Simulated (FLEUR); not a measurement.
# InP (P6_3mc) in FLEUR: band structure with PBEsol

Aim: the band structure of InP with PBEsol.

Program: FLEUR MaX-R8.1 (later development tree). These are calculated values, not measurements. Logs are shortened: lines on timing, memory, paths and dates and some standing lists are left out, and cuts for length are marked.

### Step 1. The crystal as given

Symmetry: P6_3mc, No. 186, hexagonal system. The conventional cell has a = 4.168 Å, b = 4.168 Å, c = 6.840 Å, α = 90.00°, β = 90.00°, γ = 120.00°. Around In (site symmetry 3m) lie 4 P at 2.55 to 2.56 Å. P (site symmetry 3m) is surrounded by 4 In at 2.55 to 2.56 Å.

Measurements of this composition are mostly on another form, of space group No. 216.

### Step 2. Band structure, PBEsol

inp.xml reads:

```xml
<?xml version="1.0" encoding="UTF-8" standalone="no"?>
<fleurInput fleurInputVersion="0.39">
   <comment>
      InP                                                                                                 
   </comment>
   <calculationSetup>
      <cutoffs Kmax="4.83" Gmax="15.0" GmaxXC="15.0" numbands="0"/>
      <scfLoop itmax="60" minDistance="0.00001" maxIterBroyd="15" imix="Anderson" alpha="0.05" precondParam="0.0" spinf="2.0" sdNocoIR="T"/>
      <coreElectrons ctail="T" frcor="F" kcrel="0" coretail_lmax="0"/>
      <xcFunctional name="PBEs" relativisticCorrections="F"/>
      <magnetism jspins="1"/>
      <soc l_soc="F" theta="0.0" phi="0.0" spav="F"/>
      <expertModes spex="0" secvar="F"/>
      <geometryOptimization l_f="F" forcealpha="1.0" forcemix="BFGS" epsdisp="0.00001" epsforce="0.00001"/>
      <ldaU l_linMix="F" mixParam="0.05" spinf="1.0"/>
   </calculationSetup>
   <cell>
      <bzIntegration valenceElectrons="64.0" mode="hist" fermiSmearingEnergy="0.00183747">
         <kPointListSelection listName="default-1"/>
         <!-- k-points included here -->
         <xi:include xmlns:xi="http://www.w3.org/2001/XInclude" href="kpts.xml"> </xi:include>
      </bzIntegration>
      <!-- symmetry operations included here -->
      <xi:include xmlns:xi="http://www.w3.org/2001/XInclude" href="sym.xml"> </xi:include>
      <bulkLattice scale="1.0">
[... 34 lines left out ...]
         <lo type="SCLO" l="1" n="2" eDeriv="0"/>
         <lo type="SCLO" l="0" n="3" eDeriv="2"/>
         <lo type="SCLO" l="2" n="3" eDeriv="2"/>
         <lo type="SCLO" l="3" n="4" eDeriv="2"/>
      </species>
   </atomSpecies>
   <atomGroups>
      <atomGroup species="Indium (In)">
         <relPos label="                   1">1.000/3.000 -1.000/3.000 .0001962500</relPos>
         <relPos label="                   2">-1.000/3.000 1.000/3.000 -.4998037500</relPos>
         <force calculate="T" relaxXYZ="TTT"/>
      </atomGroup>
      <atomGroup species="Phosphorous (P)">
         <relPos label="                   3">1.000/3.000 -1.000/3.000 .3748047500</relPos>
         <relPos label="                   4">-1.000/3.000 1.000/3.000 -.1251952500</relPos>
         <force calculate="T" relaxXYZ="TTT"/>
      </atomGroup>
   </atomGroups>
   <output dos="F" band="F" slice="F">
      <checks vchk="F" cdinf="F"/>
      <bandDOS minEnergy="-.5*Htr" maxEnergy="0.5*Htr" sigma="0.015" storeEVData="T"/>
      <vacuumDOS vacdos="F" integ="F" star="F" nstars="0" locx1="0.0" locy1="0.0" locx2="0.0" locy2="0.0" nstm="0" tworkf="0.0"/>
      <unfoldingBand unfoldBand="F" supercellX="1" supercellY="1" supercellZ="1"/>
      <plotting iplot="0" polar="F">
         <plot TwoD="T" vec1="  1.0  0.0  0.0" vec2="  0.0  1.0  0.0" vec3="  0.0  0.0  1.0" zero="  0.0  0.0  0.0" file="plot"/>
      </plotting>
      <chargeDensitySlicing numkpt="0" minEigenval="0.0" maxEigenval="0.0" nnne="0" pallst="F"/>
      <specialOutput eonly="F"/>
      <moessbauerParams electricFieldGradient="T" isomerShift="T" coreHyperfine="T" valenceHyperfine="T"/>
      <magneticCircularDichroism mcd="F" energyLo="-10.0" energyUp="0.0"/>
   </output>
  <!-- We include the file relax.xml here to enable relaxations (see documentation) -->
  <xi:include xmlns:xi="http://www.w3.org/2001/XInclude" href="relax.xml"> <xi:fallback/> </xi:include>
</fleurInput>
```

crystal.txt reads:

```
InP
&input cartesian=F /
4.1681106533  0.0000000000  0.0000000000
-2.0840553266  3.6096897115  0.0000000000
0.0000000000  0.0000000000  6.8399900700
1.8897261246
1.0 1.0 1.0

4
49 0.3333333334  0.6666666668  0.0001962500
49 0.6666666668  0.3333333334  0.5001962500
15 0.3333333334  0.6666666668  0.3748047500
15 0.6666666668  0.3333333334  0.8748047500

&kpt div1=7 div2=7 div3=4 gamma=T /
```

inp.xml (bands) reads:

```
<?xml version="1.0" encoding="UTF-8" standalone="no"?>
<fleurInput fleurInputVersion="0.39">
   <comment>
      InP                                                                                                 
   </comment>
   <calculationSetup>
      <cutoffs Kmax="4.83" Gmax="15.0" GmaxXC="15.0" numbands="0"/>
      <scfLoop itmax="60" minDistance="0.00001" maxIterBroyd="15" imix="Anderson" alpha="0.05" precondParam="0.0" spinf="2.0" sdNocoIR="T"/>
      <coreElectrons ctail="T" frcor="F" kcrel="0" coretail_lmax="0"/>
      <xcFunctional name="PBEs" relativisticCorrections="F"/>
      <magnetism jspins="1"/>
      <soc l_soc="F" theta="0.0" phi="0.0" spav="F"/>
      <expertModes spex="0" secvar="F"/>
      <geometryOptimization l_f="F" forcealpha="1.0" forcemix="BFGS" epsdisp="0.00001" epsforce="0.00001"/>
      <ldaU l_linMix="F" mixParam="0.05" spinf="1.0"/>
   </calculationSetup>
   <cell>
      <bzIntegration valenceElectrons="64.0" mode="hist" fermiSmearingEnergy="0.00183747">
         <kPointListSelection listName="path-1"/>
         <!-- k-points included here -->
         <xi:include xmlns:xi="http://www.w3.org/2001/XInclude" href="kpts.xml"> </xi:include>
      </bzIntegration>
      <!-- symmetry operations included here -->
      <xi:include xmlns:xi="http://www.w3.org/2001/XInclude" href="sym.xml"> </xi:include>
[... 35 lines left out ...]
         <lo type="SCLO" l="1" n="2" eDeriv="0"/>
         <lo type="SCLO" l="0" n="3" eDeriv="2"/>
         <lo type="SCLO" l="2" n="3" eDeriv="2"/>
         <lo type="SCLO" l="3" n="4" eDeriv="2"/>
      </species>
   </atomSpecies>
   <atomGroups>
      <atomGroup species="Indium (In)">
         <relPos label="                   1">1.000/3.000 -1.000/3.000 .0001962500</relPos>
         <relPos label="                   2">-1.000/3.000 1.000/3.000 -.4998037500</relPos>
         <force calculate="T" relaxXYZ="TTT"/>
      </atomGroup>
      <atomGroup species="Phosphorous (P)">
         <relPos label="                   3">1.000/3.000 -1.000/3.000 .3748047500</relPos>
         <relPos label="                   4">-1.000/3.000 1.000/3.000 -.1251952500</relPos>
         <force calculate="T" relaxXYZ="TTT"/>
      </atomGroup>
   </atomGroups>
   <output dos="F" band="T" slice="F">
      <checks vchk="F" cdinf="F"/>
      <bandDOS minEnergy="-.5*Htr" maxEnergy="0.5*Htr" sigma="0.015" storeEVData="T"/>
      <vacuumDOS vacdos="F" integ="F" star="F" nstars="0" locx1="0.0" locy1="0.0" locx2="0.0" locy2="0.0" nstm="0" tworkf="0.0"/>
      <unfoldingBand unfoldBand="F" supercellX="1" supercellY="1" supercellZ="1"/>
      <plotting iplot="0" polar="F">
         <plot TwoD="T" vec1="  1.0  0.0  0.0" vec2="  0.0  1.0  0.0" vec3="  0.0  0.0  1.0" zero="  0.0  0.0  0.0" file="plot"/>
      </plotting>
      <chargeDensitySlicing numkpt="0" minEigenval="0.0" maxEigenval="0.0" nnne="0" pallst="F"/>
      <specialOutput eonly="F"/>
      <moessbauerParams electricFieldGradient="T" isomerShift="T" coreHyperfine="T" valenceHyperfine="T"/>
      <magneticCircularDichroism mcd="F" energyLo="-10.0" energyUp="0.0"/>
   </output>
  <!-- We include the file relax.xml here to enable relaxations (see documentation) -->
  <xi:include xmlns:xi="http://www.w3.org/2001/XInclude" href="relax.xml"> <xi:fallback/> </xi:include>
</fleurInput>
```

Potentials or basis: all-electron, FLAPW.

On the command line:

```sh
$ inpgen -f crystal.txt -profile fastHighL
$ # inp.xml edited to the form shown
$ mpirun -n 4 fleur_MPI -pe_per_kpt 1
$ mpirun -n 4 fleur_MPI -pe_per_kpt 1   # second run, on inp.xml (bands)
```

What it wrote:

```text
Welcome to FLEUR        (www.flapw.de)
      MaX-Release 8.1          (www.max-centre.eu)

 ========== k-point set info ==========
 Selected k-point list: default-1
 k-point list type: mesh
 7 x 7 x 4
 Number of k points: 24

 ------------Calculation Setup---------------------------
 Number of MPI-tasks      :            4
 Number of PE/node        :            4
 Number of OMP-threads    :            1
 Using exactly            1  PE per kpt
 k-points in parallel     :            4
 pe's per k-point         :            1
 Using exactly            1  PE per kpt
 No of k-point loops      :            6
 Using exactly            1  PE per kpt
 Using exactly            1  PE per kpt
 Eigenvalue solver        :       lapack
 Number of basis functions:         1480
 Approximate size of matrices (H+S) per k-point:         0.065 GB
 --------------------------------------------------------
 Iteration:     1   Distance:       7.34218646 me/bohr^3
 Iteration:     2   Distance:       6.68086060 me/bohr^3
 Iteration:     3   Distance:       3.35631524 me/bohr^3
 Iteration:     4   Distance:       0.93463415 me/bohr^3
 Iteration:     5   Distance:       0.67848169 me/bohr^3
 Iteration:     6   Distance:       0.20074493 me/bohr^3
 Iteration:     7   Distance:       0.13569499 me/bohr^3
 Iteration:     8   Distance:       0.02302050 me/bohr^3
 Iteration:     9   Distance:       0.00229816 me/bohr^3
 Iteration:    10   Distance:       0.00162497 me/bohr^3
 Iteration:    11   Distance:       0.00051015 me/bohr^3
 Iteration:    12   Distance:       0.00010835 me/bohr^3
 Iteration:    13   Distance:       0.00009182 me/bohr^3
 Iteration:    14   Distance:       0.00002033 me/bohr^3
 Iteration:    15   Distance:       0.00000676 me/bohr^3

 ********************************************************************
 Run finished successfully
 Stop message:
   all done
 ********************************************************************
```

Wall time 2.4 min (4 MPI ranks of Intel Xeon 6975P-C (Granite Rapids), shared host).

Results:

| Quantity | Value |
| --- | --- |
| Free energy | -338626.0274 eV |
| Band gap on the k mesh | 0.56 eV, direct |
| Band gap along the path | 0.56 eV, direct |
| Valence electrons inside the program's atomic spheres | In 19.06; P 8.82 (radii In 2.44, P 2.03 bohr) |

Levels at the corners of the path, in eV from the valence-band top:
| point | band 30 | band 31 | band 32 | band 33 | band 34 | band 35 |
| --- | --- | --- | --- | --- | --- | --- |
| Γ | -0.11 | 0.00 | 0.00 | 0.56 | 1.10 | 3.88 |
| M | -2.31 | -1.95 | -0.99 | 1.75 | 2.43 | 3.58 |
| K | -2.54 | -2.54 | -2.30 | 2.50 | 4.19 | 4.19 |
| Γ | -0.11 | 0.00 | 0.00 | 0.56 | 1.10 | 3.88 |
| A | -0.56 | -0.56 | -0.56 | 1.67 | 1.67 | 4.47 |
| L | -1.80 | -1.74 | -1.74 | 1.66 | 1.66 | 3.21 |
| H | -3.22 | -1.44 | -1.44 | 2.43 | 2.43 | 4.56 |
| A | -0.56 | -0.56 | -0.56 | 1.67 | 1.67 | 4.47 |
| L | -1.80 | -1.74 | -1.74 | 1.66 | 1.66 | 3.21 |
| M | -2.31 | -1.95 | -0.99 | 1.75 | 2.43 | 3.58 |
| K | -2.54 | -2.54 | -2.30 | 2.50 | 4.19 | 4.19 |
| H | -3.22 | -1.44 | -1.44 | 2.43 | 2.43 | 4.56 |

Core levels (eV from the Fermi level):
```
atom                                                                                                                             levels
1 In  1s1/2 -27718.0, 2s1/2 -4145.7, 2p1/2 -3866.4, 2p3/2 -3655.7, 3s1/2 -783.0, 3p1/2 -670.3, 3p3/2 -632.2, 3d3/2 -432.7, 3d5/2 -424.9
2 In  1s1/2 -27718.0, 2s1/2 -4145.7, 2p1/2 -3866.4, 2p3/2 -3655.7, 3s1/2 -783.0, 3p1/2 -670.3, 3p3/2 -632.2, 3d3/2 -432.7, 3d5/2 -424.9
 3 P                                                                                                        1s1/2 -2074.1, 2s1/2 -167.6
 4 P                                                                                                        1s1/2 -2074.1, 2s1/2 -167.6
```

Caveat: spin-orbit coupling is left out, which moves the levels of the heavy elements.
